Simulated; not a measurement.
# Varying the input for InSb

All trials start from this input:

```yaml
crystal:
  lattice:
    - [0.0, 3.073513, 3.073513]
    - [3.073513, 0.0, 3.073513]
    - [3.073513, 3.073513, 0.0]
  atoms:
    - { symbol: In, position: [0.0, 0.0, 0.0] }
    - { symbol: Sb, position: [0.5, 0.5, 0.5] }
basis:
  ecutwfc: 420
kpoints:
  mp_grid: { grid: [4, 4, 4] }
hamiltonian:
  xc: pbe
scf:
  occupations: { method: gaussian, width: 0.1 }
output:
  forces: true
  stress: true
  eigenvalues: true
```

Command:

```bash
dft run input.yaml --threads 1 --pin off --max-ram 1331MiB --backend cpu --events-out ev --progress --plain --runs-dir out
```

The run converges in 7 SCF iterations on 8 irreducible k-points: pressure 1.83 GPa, no gap.

Settings here are deliberately varied, not converged. Each trial's input is given as a difference from the reference's; energies are extrapolated to zero smearing where there is one, and pressure is positive in compression. Charged cells sit in a uniform background, and their pressures hang on that convention.

Trial 1:

```diff
 kpoints:
-  mp_grid: { grid: [4, 4, 4] }
+  mp_grid: { kspacing: 0.71 }
 hamiltonian:
+  pseudopotentials: { kind: nc, source: vasp }
 scf:
+  max_iter: 60
```

The program refuses the input:

```text
Error: YAML parse error: error: line 15 column 41: unknown variant `vasp`, expected one of jth, dft, spms
```

Next try, with these keys changed back:

```diff
 hamiltonian:
-  pseudopotentials: { kind: nc, source: vasp }
```

The run converges in 7 SCF iterations on 4 irreducible k-points: energy 124 meV per atom above the reference, pressure 2.46 GPa, no gap.

Trial 2:

```diff
+total_charge: -40
 kpoints:
-  mp_grid: { grid: [4, 4, 4] }
+  mp_grid: { grid: [2.5, 2, 2] }
 scf:
-  occupations: { method: gaussian, width: 0.1 }
+  occupations: { method: fixed }
+  max_iter: 88
```

The program refuses the input:

```text
Error: YAML parse error: error: line 13 column 21: invalid u32
```

Next try, with these keys changed back:

```diff
 kpoints:
-  mp_grid: { grid: [2.5, 2, 2] }
+  mp_grid: { grid: [4, 4, 4] }
```

The run converges in 11 SCF iterations on 8 irreducible k-points: pressure 639 GPa (with the neutralising background of the charged cell), no gap. It warns that bands overlap at the filling; that the bands looked metallic on the way.

Trial 3 (atoms moved):

```diff
 crystal:
   atoms:
-    - { symbol: In, position: [0.0, 0.0, 0.0] }
-    - { symbol: Sb, position: [0.5, 0.5, 0.5] }
+    - { symbol: In, position: [0.0223857196, 0.0362574783, 0.0057041066] }
+    - { symbol: Sb, position: [0.4750284345, 0.5472287645, 0.4441028129] }
+  symmetry: { detect: true }
-basis:
-  ecutwfc: 420
+basis: {}
 kpoints:
-  mp_grid: { grid: [4, 4, 4] }
+  mp_grid: { grid: [1, 1, 1] }
 scf:
-  occupations: { method: gaussian, width: 0.1 }
+  occupations: { method: tetrahedron_uncorrected }
+  mixing: { algorithm: msr1, ndim: 12 }
+  max_iter: 59
 output:
-  eigenvalues: true
+  eigenvalues: false
```

The run converges in 41 SCF iterations on 1 irreducible k-point: energy 6.10 eV per atom above the reference, pressure 61.55 GPa, largest force 1.992 eV/Å. It warns that the tetrahedra were set aside for another filling of the bands.

Trial 4:

```diff
 basis:
-  ecutwfc: 420
+  ecutwfc: "16 Ry"
 hamiltonian:
+  hubbard: { sites: [{ species: In, l: d, u_eff: 5.6 }] }
 scf:
-  occupations: { method: gaussian, width: 0.1 }
+  occupations: { method: gaussian }
+  n_extra_bands: 3
+  eigensolver: { kind: davidson, full_accuracy: true }
+  max_iter: 60
```

The run converges in 8 SCF iterations on 8 irreducible k-points: pressure 2.98 GPa (unreliable at so low a cutoff), no gap. It warns that the cutoff lies under the recommended one, 420 eV for these potentials; that the count of filled bands differs between k-points. Under a U the state reached may not be the lowest.

Trial 5:

```diff
 basis:
-  ecutwfc: 420
+  ecutwfc: 250
 hamiltonian:
+  hubbard:
+    sites: [{ species: In, l: d, u_eff: 6.1 }]
+    projectors: ortho-atomic
 scf:
-  occupations: { method: gaussian, width: 0.1 }
+  occupations: { method: tetrahedron }
```

The run converges in 8 SCF iterations on 8 irreducible k-points: pressure 0.07 GPa (unreliable at so low a cutoff), no gap. It warns that the printed bands weren't solved further after the SCF; that the cutoff lies under the recommended one, 420 eV for these potentials; that the count of filled bands differs between k-points; that forces and stress under tetrahedra may miss the energy's slope.

Trial 6:

```diff
 crystal:
+  symmetry: { tolerance: 0.01 }
 hamiltonian:
-  xc: pbe
+  xc: pbesol
```

The run converges in 7 SCF iterations on 8 irreducible k-points: pressure -0.91 GPa, no gap.

Trial 7:

```diff
 basis:
-  ecutwfc: 420
+  ecutwfc: "16 Ha"
 kpoints:
-  mp_grid: { grid: [4, 4, 4] }
+  mp_grid: { grid: [1, 1, 1] }
 hamiltonian:
+  pseudopotentials: { kind: nc }
 scf:
+  max_iter: 61
+relax:
+  adjacent_minimum: "off"
+  constraints: [{ sites: [0, 1] }]
```

The program refuses the input:

```text
Error: invalid value for `relax.constraints`: every degree of freedom is frozen — there is nothing to relax (a `cell:` block would make this a fixed-fractional-coordinate cell relaxation)
```

Next try, with these keys changed back:

```diff
-relax:
-  adjacent_minimum: "off"
-  constraints: [{ sites: [0, 1] }]
```

The run converges in 8 SCF iterations on 1 irreducible k-point: pressure 52.28 GPa (unreliable at so low a cutoff), no gap. It warns that the cutoff lies under the recommended one, 1088 eV for these potentials.

Trial 8:

```diff
 scf:
+  max_iter: 15
+  convergence: { dr2_threshold: "1e-23 eV" }
```

The run stops unconverged after 15 SCF iterations:

```text
Error: did not converge after 15 iterations: dr2 = 9.89e-20 (threshold 1.00e-23), under the density mixer `msr1`, which `scf.mixing.algorithm: auto` chose by the deck's other keys (type `scf.mixing.algorithm: msr1` to keep it); raise `scf.max_iter`, which need not help a stalled SCF …
```

Trial 9:

```diff
 kpoints:
-  mp_grid: { grid: [4, 4, 4] }
+  mp_grid: { grid: [1, 1, 1] }
 scf:
+  algorithm: direct_min
+  max_iter: 40
```

The run converges in 7 SCF iterations on 1 irreducible k-point: energy 5.86 eV per atom above the reference, pressure 59.55 GPa, no gap.

Trial 10:

```diff
 basis:
-  ecutwfc: 420
+  ecutwfc: 270
 hamiltonian:
-  xc: pbe
+  xc: PBE96
+  dispersion: d3bjatm
 scf:
-  occupations: { method: gaussian, width: 0.1 }
+  occupations: { method: cold, width: "0.01 Ry" }
+  mixing: { algorithm: anderson, beta: 0.17, ndim: 3, preconditioner: none }
+  initial_density: { chi_scale: 0, normalization: atom }
+  eigensolver: { kind: davidson, full_accuracy: true }
+  max_iter: 81
```

The program refuses the input:

```text
Error: YAML parse error: error: line 14 column 7: hamiltonian.xc: unknown variant `PBE96`, expected one of `lda`, `lda-pw`, `pw92`, `pbe`, `pbesol`, `rpbe`, `revpbe`, `blyp`, `pbe0`, `revpbe0`, `b3lyp`, `b3lyp5`, `hse06`, `wpbeh`, `hiss`, `lc_wpbe`, `cam_b3lyp`, `hf`, `r2scan` …
```

Next try, with these keys changed back:

```diff
 hamiltonian:
-  xc: PBE96
+  xc: pbe
```

The run converges in 14 SCF iterations on 8 irreducible k-points: pressure 0.18 GPa, no gap. It warns that the cutoff lies under the recommended one, 420 eV for these potentials.

Trial 11:

```diff
 basis:
-  ecutwfc: 420
+  ecutwfc: 40
+  ecutrho_ratio: 10
 kpoints:
-  mp_grid: { grid: [4, 4, 4] }
+  mp_grid: { grid: [6, 6, 6] }
 scf:
+  max_iter: 65
+dielectric:
+  field_mesh: kpoints
```

The program refuses the input:

```text
Error: dielectric: with output.stress: true / relax.cell: / md.ensemble: npt_langevin / elastic: — a dielectric run assembles no stress — the request is not carried onto its reference SCF, so the run would end without the tensor the deck asked for; drop the stress request and compute the stress in a separate scf run of the same crystal
```

Next try, with these keys changed back:

```diff
-dielectric:
-  field_mesh: kpoints
```

The run converges in 8 SCF iterations on 16 irreducible k-points: energy 613 eV per atom above the reference, pressure -864 GPa (unreliable at so low a cutoff), no gap. It warns that the cutoff lies under the recommended one, 420 eV for these potentials.

Trial 12:

```diff
-basis:
-  ecutwfc: 420
+basis: {}
 kpoints:
-  mp_grid: { grid: [4, 4, 4] }
+  mp_grid: { kspacing: 1.2 }
 hamiltonian:
+  hubbard: { sites: [{ species: In, l: d, u_eff: 2.4 }] }
+  pseudopotentials: { kind: nc }
 scf:
-  occupations: { method: gaussian, width: 0.1 }
+  occupations: { method: tetrahedron_uncorrected }
+  max_iter: 80
+  convergence: { dr2_threshold: "1e-8 eV" }
```

The run converges in 8 SCF iterations on 3 irreducible k-points: at 1088 eV, the cutoff that these potentials take when none is typed, pressure 13.65 GPa, no gap. It warns that the printed bands weren't solved further after the SCF; that the count of filled bands differs between k-points; that the SCF threshold is loose for the stress.